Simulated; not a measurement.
Runs of the program on ScGa3. It takes space group Pm-3m (No. 221, cubic). The conventional cell has a = 4.095 Å, b = 4.095 Å, c = 4.095 Å, α = 90.00°, β = 90.00°, γ = 90.00°. Ga (site symmetry 4/mmm) is surrounded by 8 Ga at 2.90 Å and 4 Sc at 2.90 Å. Sc (site symmetry m-3m) is surrounded by 12 Ga at 2.90 Å.

| task | level | cell | smearing | gap on the mesh (eV) | pressure (GPa) | relaxed volume (Å³/atom) |
| --- | --- | --- | --- | --- | --- | --- |
| relaxation of cell and atoms | BLYP+D3(BJ) | relaxed | fermi-dirac 0.05 eV | none | 0.0 | 16.59 |
| relaxation of cell and atoms | revPBE+D4 | relaxed | fermi-dirac 0.05 eV | none | 0.0 | (a) |
| relaxation of cell and atoms | BLYP+D4 | relaxed | fermi-dirac 0.05 eV | none | 0.0 | 16.72 |
| single point | PBE | as given | gaussian 0.028 eV | none | 1.3 | - |
| single point | PBE | as given | gaussian 0.027 eV | none | 1.3 | - |

Alike in all rows: potentials or basis built-in PAW; no spin polarisation; k mesh 7 × 7 × 7; cutoff (eV) 420.

Estimate the missing entries.

(a) 16.33.

Caveats: the plane-wave basis is chosen anew once the cell has moved, so the energies of steps on either side of that aren't comparable (some runs); pairwise dispersion overbinds metals, which lowers pressure and volume (some runs); the PAW data sets come from PBE, with cores solved anew for the run's functional, which leaves a small shift of forces and pressure (some runs).

A k mesh can miss the band edges, and the runs leave out spin-orbit coupling on Ga.

A gap of «none» marks a metal or a gap under the smearing width.

Wall-clock times with 4 atoms in the input: PBE single point (2 runs), 0.69 to 0.7 s each; BLYP+D3(BJ) cell relaxation, 5.6 s; BLYP+D4 cell relaxation, 6.1 s; revPBE+D4 cell relaxation, 7.7 s. They ran on 2 threads of Arm Neoverse V2 or Intel Xeon 6975P-C (Granite Rapids). Each time covers all that its run computed. The hosts were shared with other jobs. The program was a development build.
